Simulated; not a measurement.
# Li2PdO2: relaxing cell and atoms at 20 GPa

Wanted: the geometry at rest of Li2PdO2 (a crystal from a database, its volume scaled a little), relaxing cell and atoms at 20 GPa, and its electronic structure there.

Program: an electronic-structure code. Level of theory: DFT, PBE, spin-orbit coupling, plane waves, PAW. These are calculated values, not measurements.

## Step 1: Geometry

It takes space group Immm (No. 71, orthorhombic). Conventional cell: a = 2.986 Å, b = 3.754 Å, c = 9.388 Å, α = 90.00°, β = 90.00°, γ = 90.00°. Around Pd (site symmetry mmm) lie 4 O at 2.01 Å. Li (site symmetry mm2) has 4 O at 1.88 to 2.07 Å as nearest neighbours. O (site symmetry mm2) is surrounded by 4 Li at 1.88 to 2.07 Å and 2 Pd at 2.01 Å.

As a file:

```xyz
5
Lattice="0.0000 2.9859 0.0000 3.7536 0.0000 0.0000 1.8768 1.4929 -4.6941" Properties=species:S:1:pos:R:3 pbc="T T T"
Pd    0.0000    0.0000    0.0000
Li    1.8768    1.4929   -2.2062
Li    3.7536    2.9859   -2.4879
O     1.8768    2.9859   -3.3516
O     3.7536    1.4929   -1.3425
```

It starts from an earlier solution of the starting cell (checkpoint.read).

## Step 2: The walk to rest

File input.yaml:

```yaml
crystal:
  lattice:
    - [0.0, 2.985855, 0.0]
    - [3.753646, 0.0, 0.0]
    - [1.876823, 1.492927, -4.694065]
  atoms:
    - { symbol: Pd, position: [0.0, 0.0, 0.0], spin: 1, spin_axis: [0.35605, 0.28322, -0.89051] }
    - { symbol: Li, position: [0.265, 0.265, 0.47] }
    - { symbol: Li, position: [0.735, 0.735, 0.53] }
    - { symbol: O, position: [0.643, 0.143, 0.714] }
    - { symbol: O, position: [0.357, 0.857, 0.286] }
  symmetry: { tolerance: 0.0003 }
kpoints:
  mp_grid: { grid: [6, 6, 6], shift: [0, 0, 0] }
magnetization:
  noncollinear: true
  spin_orbit: true
scf:
  occupations: { method: fermi_dirac }
  lower_state_search: "off"
hamiltonian:
  pseudopotentials: { kind: paw_fr }
  xc: pbe
basis:
  ecutwfc: 420
  fft_grid_basis: typed
relax:
  max_steps: 40
  cell: { p_target: 20.0 }
  f_tol: 0.03
output:
  forces: true
  stress: true
  eigenvalues: true
  bader: true
  populations: true
  elf: true
  write_potential: true
  volumetric_format: npy
  dos:
    e_range: [-12, 8]
    de: 0.05
    projected: { site_lists: { Li: [Li], O: [O], Pd: [Pd] } }
    method: { smearing: { sigma: 0.1, scheme: gaussian } }
checkpoint:
  read: saved_state
```

Started as:

```console
$ dft run input.yaml --threads 2 --pin off --max-ram 2560MiB --backend cpu --events-out ev --progress --plain --runs-dir out
```

What does the calculation give? Wanted: moves; largest move; cell; volume; pressure at the end; gap; least direct gap; Bader charges; moments.

**Answer**, as computed:

```
                            quantity                                                                      value
                               moves                                                                          7
                        largest move                                                                0.34 Å (Li)
space group (0.01 Å), before / after                                                                Immm / Immm
                                cell  a = 2.936 Å, b = 3.549 Å, c = 4.926 Å, α = 68.89°, β = 72.66°, γ = 90.00°
                              volume                                                     9.07 Å³/atom (-13.8 %)
                 pressure at the end                                                                  19.98 GPa
                          gap (mesh)                                                          1.44 eV, indirect
                    least direct gap                                                                    1.92 eV
                       Bader charges                                              Pd +0.65, Li +0.87, O -1.19 e
                             moments                                                                       none
```

What this shows: The volume shrank by 13.8 %, and the largest move of an atom is 0.34 Å apart from the change of the cell. There is a gap of 1.44 eV, with the least direct gap at 1.92 eV; within 0.7 eV of the edges the states project mainly on Pd d (58 %) and O p (39 %) below and Pd d (50 %) and O p (40 %) above. A semilocal functional usually gives too small a gap. The state carries no moments. By Bader's partition Li gives up most (+0.87 e) and O takes most (-1.19 e).

Time and hardware: the run behind this (5 atoms in its input) took 12 min (wall time) on 2 threads (processor not recorded). The program was a development build.
